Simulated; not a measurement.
Relaxation of YSb

Theory: DFT r2SCAN, scalar-relativistic, plane waves, PAW. Settings: 500 eV cutoff, 12×12×12 k-mesh, Gaussian smearing of 0.10 eV, no spin polarisation.

What was changed: relaxed at 30 GPa.

Other phases may be more stable at this pressure.

Command:

```bash
dft run input.yaml --threads 1 --pin off --max-ram 2560MiB --backend cpu --events-out ev --progress --plain --runs-dir out
```

Input:

```yaml
crystal:
  lattice:
    - [0.0, 2.8569119637, 2.8569119637]
    - [2.8569119637, 0.0, 2.8569119637]
    - [2.8569119637, 2.8569119637, 0.0]
  atoms:
    - { symbol: "Y", position: [0.5, 0.5, 0.5] }
    - { symbol: Sb, position: [0.0, 0.0, 0.0] }
basis:
  ecutwfc: 500
kpoints:
  mp_grid: { grid: [12, 12, 12] }
hamiltonian:
  xc: r2scan
scf:
  occupations: { method: gaussian, width: 0.1 }
output:
  forces: true
  stress: true
  eigenvalues: true
relax:
  adjacent_minimum: "off"
  f_tol: 0.008
  max_steps: 50
  cell: { stress_tol: 0.08, p_target: 30.0 }
```

F is the free energy. Steps run on the plane waves of an earlier cell, but the last one, and at times one on the way, on a freshly chosen basis, so a repeated geometry can differ a little in energy. The relaxation lowers the enthalpy F + PV at the target pressure, so F itself can rise.

At step 2 F + PV rises: a step can overshoot before the optimiser corrects it.

Steps:

```tsv
step	F − F(1) (eV)	largest force component (eV/Å)	V (Å³/atom)	P (GPa)
1	0.0000	0.000	23.318	25.75
2	1.1152	0.000	20.794	46.75
3	0.1927	0.000	22.759	29.60
4	0.2139	0.000	22.702	30.01
5	0.2142	0.000	22.702	30.01
```

Relaxed structure:

```xyz
2
Lattice="0.0000 2.8315 2.8315 2.8315 0.0000 2.8315 2.8315 2.8315 0.0000" Properties=species:S:1:pos:R:3 pbc="T T T"
Y     2.8315    2.8315    2.8315
Sb    0.0000    0.0000    0.0000
```

The structure is cubic, space group Fm-3m (No. 225). The conventional cell has a = 5.663 Å, b = 5.663 Å, c = 5.663 Å, α = 90.00°, β = 90.00°, γ = 90.00°. Y (site symmetry m-3m) has 6 Sb at 2.83 Å as nearest neighbours. Around Sb (site symmetry m-3m) lie 6 Y at 2.83 Å.

The run converged. Time: 44 s on 1 thread of Arm Neoverse V1 (shared host), peak memory 0.49 GiB.